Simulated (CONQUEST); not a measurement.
# ZnSe (Stilleite) (F-43m) in CONQUEST: reference runs

Reference runs on ZnSe (Stilleite): the cell as given and a disturbed copy.

Everything below comes from runs of CONQUEST 1.3. Logs are shortened: lines on timing, memory, paths and dates and some standing lists are left out, and cuts for length are marked.

**Measured values to compare with.**

“Alloy Disordering Effects on the Thermal Conductivity and Energy Gap Temperature Dependence of Cd1−xZnxSe Ternary Crystals Grown by the Bridgman Method”, 2023, pmc:10253836 reports, for a bulk crystal of ZnSe at 300 K: band gap 2.695 ± 0.003 eV (an exciton energy, a little under the gap).

The runs below are set against these values where they give the same quantity.

## (1) The crystal as given

The structure is cubic, space group F-43m (No. 216). Conventional cell: a = 5.668 Å, b = 5.668 Å, c = 5.668 Å, α = 90.00°, β = 90.00°, γ = 90.00°. Se (site symmetry -43m) has 4 Zn at 2.45 Å as nearest neighbours. Zn (site symmetry -43m) has 4 Se at 2.45 Å as nearest neighbours.

## (2) Single point, PBE

The input, Conquest_input:

```
IO.Title ZnSe
IO.Coordinates coords.dat
IO.FractionalAtomicCoords T
IO.Iprint 2
IO.Iprint_init 1
General.NumberOfSpecies 2
General.PseudopotentialType hamann
AtomMove.TypeOfRun static
AtomMove.FullStress T
Grid.GridCutoff 120
DM.SolutionMethod diagon
Diag.MPMesh T
Diag.GammaCentred T
Diag.MPMeshX 7
Diag.MPMeshY 7
Diag.MPMeshZ 5
Diag.kT 0.00183747
minE.SCTolerance 1e-6
SC.MaxIters 100
IO.AtomChargeOutput T
IO.DumpChargeDensity T
IO.DumpTotPot T
%block ChemicalSpeciesLabel
1 78.960 Se
2 65.390 Zn
%endblock
```

The input, coords.dat:

```
    7.5732633803     0.0000000000     0.0000000000
    0.0000000000     7.5732633803     0.0000000000
    0.0000000000     0.0000000000    10.7102117839
4
  0.0000000000   0.5000000000   0.2500000000 1 T T T
  0.5000000000   0.0000000000   0.7500000000 1 T T T
  0.0000000000   0.0000000000   0.0000000000 2 T T T
  0.5000000000   0.5000000000   0.5000000000 2 T T T
```

Potentials or basis: PseudoDojo NC PBE, DZP, grid cutoff 120 Ha.

The run is started by

```console
$ Conquest
```

What it wrote:

```text
Simulation cell dimensions:     7.5733 a0 x     7.5733 a0 x    10.7102 a0

      Atomic coordinates (a0)
         Atom         X         Y         Z  Species
            1    0.0000    3.7866    2.6776        1
            2    3.7866    0.0000    8.0327        1
            3    0.0000    0.0000    0.0000        2
            4    3.7866    3.7866    5.3551        2

         Monkhorst-Pack mesh:   7 x   7 x   5 gamma-centred
        This calculation includes non-local pseudopotentials,
         with a maximum core radius of      6.36632333

    Job title: ZnSe
    Job to be run: static calculation

[... 5 lines left out ...]
      Using Fermi-Dirac smearing

    Integration grid size:     40 x   40 x   60

    Integration grid spacing:  0.189 a0 x 0.189 a0 x 0.179 a0

    Number of species:  2
    --------------------------------------------------------
    |   #  mass (au)  Charge (e)  SF Rad (a0)  NSF  Label  |
    --------------------------------------------------------
    |   1     78.960      16.000        6.627   18  Se     |
    |   2     65.390      20.000        6.627   19  Zn     |
    --------------------------------------------------------
          SCF tolerance:                 0.00000100
          SCF iterations:               100

    The functional used will be GGA PBE96

           radial cut-off to be used is taken to be max PAO cut-off radius for this species:    6.366323

           greatest ang. mom. for making density from PAOs:  2

           radial cut-off to be used is taken to be max PAO cut-off radius for this species:    6.252882

           greatest ang. mom. for making density from PAOs:  2
    Minimum blocs/proc is     1500. Maximum blocs/proc is     1500
    set_atom_dens: In set_atomic_density, electrons :      72.000000000000
 matrix_size & matrix_size_padH =           74          74

    Screened ion int: energy:    -545.161706006287 Ha

    new_SC_potl: Starting.  Tolerance:  0.10000E-05

    PulayMixSC: Starting Pulay mixing, A_up =  0.500 A_dn =  0.500
    PulayMixSC: Spin non-polarised calculation.
          Harris-Foulkes Energy            :      -660.629363608239828 Ha
          (TS=0 as O(N) or entropic contribution is negligible)
          DFT Total Energy                 :      -660.567845618252022 Ha
          Total number of electrons        :        71.999999999999673
    PulayMixSC: Pulay iteration     1 residual:              0.14002E-02
          Harris-Foulkes Energy            :      -660.602249971062406 Ha
          (TS=0 as O(N) or entropic contribution is negligible)
          DFT Total Energy                 :      -660.600798029812267 Ha
          Total number of electrons        :        72.000023108053441
    PulayMixSC: Pulay iteration     2 residual:              0.54272E-03
          Harris-Foulkes Energy            :      -660.601523295574339 Ha
          (TS=0 as O(N) or entropic contribution is negligible)
          DFT Total Energy                 :      -660.601437820556725 Ha
          Total number of electrons        :        72.000034199532863
    PulayMixSC: Pulay iteration     3 residual:              0.26029E-03
          Harris-Foulkes Energy            :      -660.601456757100664 Ha
          (TS=0 as O(N) or entropic contribution is negligible)
          DFT Total Energy                 :      -660.601455126019800 Ha
          Total number of electrons        :        72.000047205126833
    PulayMixSC: Pulay iteration     4 residual:              0.15628E-04
          Harris-Foulkes Energy            :      -660.601455547885621 Ha
          (TS=0 as O(N) or entropic contribution is negligible)
          DFT Total Energy                 :      -660.601455424376695 Ha
          Total number of electrons        :        72.000047309136193
    PulayMixSC: Pulay iteration     5 residual:              0.62206E-05
          Harris-Foulkes Energy            :      -660.601455443211194 Ha
          (TS=0 as O(N) or entropic contribution is negligible)
          DFT Total Energy                 :      -660.601455440711334 Ha
          Total number of electrons        :        72.000047478487929
    PulayMixSC: Pulay iteration     6 residual:              0.39435E-06
    PulayMixSC: Reached SCF tolerance of  0.39435E-06 after      6 iterations
      | Number of electrons      =        72.000047
      |* band energy as 2Tr[K.H] =      -109.089962518549441 Ha
      |  screened ion-ion energy =      -545.161706006286636 Ha
      |  Ha correction           =         2.355096606977995 Ha
      |  XC correction           =        -8.704891797315094 Ha
      |* Harris-Foulkes energy   =      -660.601455443211194 Ha
      |* DFT total energy        =      -660.601455440711334 Ha
      |  estimated accuracy      =        -0.000000002499860 Ha

    force: Forces on atoms (Ha/a0)
    force:  Atom   X              Y              Z
    force:     1   0.0000000000  -0.0000000000   0.0000000000
    force:     2  -0.0000000000  -0.0000000000  -0.0000000000
    force:     3   0.0000000000   0.0000000000   0.0000000000
    force:     4  -0.0000000000  -0.0000000000   0.0000000000

    force: Maximum force :        0.00000000(Ha/a0) on atom         3 in z direction
    force: Force Residual:        0.00000000 Ha/a0
    force: Total stress:         -4.39566718     0.00000000     0.00000000 GPa
                            -0.00000000    -4.39566718     0.00000000
                             0.00000000     0.00000000    -4.24924716
    force: Average pressure:      4.34686051 GPa

    force: Finished force
    get_E_and_F: Change in energy during last step of electronic optimisation:  0.10467E-06

    BIBLIOGRAPHY: Please consider citing the following references in the conquest.bib file

    CONQUEST:         Bowler2002pt, Miyazaki2004, Nakata2020
    Basis:            Bowler2019
    DM:               Bowler:2006xr
    Pseudopotentials: Hamann2013, Bowler2019
    XC functional:    Perdew1996
```

Wall time 42 s (1 thread of Intel Xeon Platinum 8488C (Sapphire Rapids), shared host); peak memory 0.59 GiB.

What came out:

* Free energy: -17975.8814 eV
* Pressure: 4.3 GPa
* Band gap on the k mesh: 1.49 eV
* Mulliken charges: Se -0.11; Zn +0.11 e

Levels at points of the mesh, in eV from the valence-band top:
| k point | band 33 | band 34 | band 35 | band 36 | band 37 | band 38 | band 39 | band 40 |
| --- | --- | --- | --- | --- | --- | --- | --- | --- |
| (0.00, 0.00, 0.00) | -2.16 | 0.00 | 0.00 | 0.00 | 1.49 | 3.26 | 3.60 | 6.07 |

Caveat: Mulliken charges move with the basis; the box holds several primitive cells, so bands are folded and the points are those of the box's own zone; the basis of atomic orbitals isn't converged, which shifts pressures, moduli and gaps; the run breaks the cell's symmetry a little.

## (3) Single point, PBE (atoms moved at random, drawn with an rms of 0.05 Å)

Changes to Conquest_input since step 2:

```diff
@@ -20,4 +20,2 @@
 IO.AtomChargeOutput T
-IO.DumpChargeDensity T
-IO.DumpTotPot T
 %block ChemicalSpeciesLabel
```

The input, coords.dat:

```
    7.5732633803     0.0000000000     0.0000000000
    0.0000000000     7.5732633803     0.0000000000
    0.0000000000     0.0000000000    10.7102117839
4
  0.4996155000   0.9984055000   0.7508235000 1 T T T
  0.9996155000   0.4984055000   0.2508235000 1 T T T
  0.4989445000   0.4997225000   0.4910765000 2 T T T
  0.9989445000   0.9997225000   0.9910765000 2 T T T
```

Potentials or basis: PseudoDojo NC PBE, DZP, grid cutoff 120 Ha.

The run is started by

```console
$ Conquest
```

What it wrote:

```text
Simulation cell dimensions:     7.5733 a0 x     7.5733 a0 x    10.7102 a0

      Atomic coordinates (a0)
         Atom         X         Y         Z  Species
            1    3.7837    7.5612    8.0415        1
            2    7.5704    3.7746    2.6864        1
            3    3.7786    3.7845    5.2595        2
            4    7.5653    7.5712   10.6146        2

         Monkhorst-Pack mesh:   7 x   7 x   5 gamma-centred
        This calculation includes non-local pseudopotentials,
         with a maximum core radius of      6.36632333

    Job title: ZnSe
    Job to be run: static calculation

[... 5 lines left out ...]
      Using Fermi-Dirac smearing

    Integration grid size:     40 x   40 x   60

    Integration grid spacing:  0.189 a0 x 0.189 a0 x 0.179 a0

    Number of species:  2
    --------------------------------------------------------
[... 52 lines left out ...]
          Harris-Foulkes Energy            :      -660.600704702187272 Ha
          (TS=0 as O(N) or entropic contribution is negligible)
          DFT Total Energy                 :      -660.600704699690709 Ha
          Total number of electrons        :        72.000040778219173
    PulayMixSC: Pulay iteration     6 residual:              0.39351E-06
    PulayMixSC: Reached SCF tolerance of  0.39351E-06 after      6 iterations
      | Number of electrons      =        72.000041
      |* band energy as 2Tr[K.H] =      -109.096362578567522 Ha
      |  screened ion-ion energy =      -545.157061981975289 Ha
      |  Ha correction           =         2.357417035609753 Ha
      |  XC correction           =        -8.704705416416164 Ha
      |* Harris-Foulkes energy   =      -660.600704702187272 Ha
      |* DFT total energy        =      -660.600704699690709 Ha
      |  estimated accuracy      =        -0.000000002496563 Ha

    force: Forces on atoms (Ha/a0)
    force:  Atom   X              Y              Z
    force:     1  -0.0003580084   0.0007255856  -0.0066280410
    force:     2  -0.0003580084   0.0007255856  -0.0066280410
    force:     3   0.0008541481  -0.0004135995   0.0067994113
    force:     4   0.0008541481  -0.0004135995   0.0067994113

    force: Maximum force :        0.00679941(Ha/a0) on atom         3 in z direction
    force: Force Residual:        0.00677193 Ha/a0
    force: Total stress:         -5.94993726    -0.00077482    -0.08353298 GPa
                            -0.00077482    -3.06156913    -0.11329881
                            -0.08353298    -0.11329881    -4.15662126
    force: Average pressure:      4.38937588 GPa

    force: Finished force
    get_E_and_F: Change in energy during last step of electronic optimisation:  0.10540E-06

    BIBLIOGRAPHY: Please consider citing the following references in the conquest.bib file

    CONQUEST:         Bowler2002pt, Miyazaki2004, Nakata2020
    Basis:            Bowler2019
    DM:               Bowler:2006xr
    Pseudopotentials: Hamann2013, Bowler2019
    XC functional:    Perdew1996
```

Wall time 41 s (1 thread of Intel Xeon Platinum 8488C (Sapphire Rapids), shared host); peak memory 0.59 GiB.

What came out:

- Free energy: -17975.8609 eV
- Pressure: 4.4 GPa
- Largest force: 0.353 eV/Å
- Band gap on the k mesh: 1.43 eV
- Mulliken charges: Se -0.11; Zn +0.11 e

Forces on the atoms (eV/Å):
```
Se  -0.018  0.037 -0.341
Se  -0.018  0.037 -0.341
Zn   0.044 -0.021  0.350
Zn   0.044 -0.021  0.350
```

Caveat: Mulliken charges move with the basis; the box holds several primitive cells, so bands are folded and the points are those of the box's own zone; the basis of atomic orbitals isn't converged, which shifts pressures, moduli and gaps.

## (4) Against experiment

Step 2. Against the measured gap of ZnSe, 2.695 eV (an exciton energy, a little under the gap; 300 K; “Alloy Disordering Effects on the Thermal Conductivity and Energy Gap Temperature Dependence of Cd1−xZnxSe Ternary Crystals Grown by the Bridgman Method”, 2023, pmc:10253836), the calculated 1.49 eV is off by -1.20 eV. Spin-orbit coupling on Se is left out. The value is that of PBE in an atomic basis (PseudoDojo NC PBE, DZP, grid cutoff 120 Ha), whose error adds to the functional's,, without temperature or zero-point motion. Semilocal functionals fall short of measured gaps as a rule.
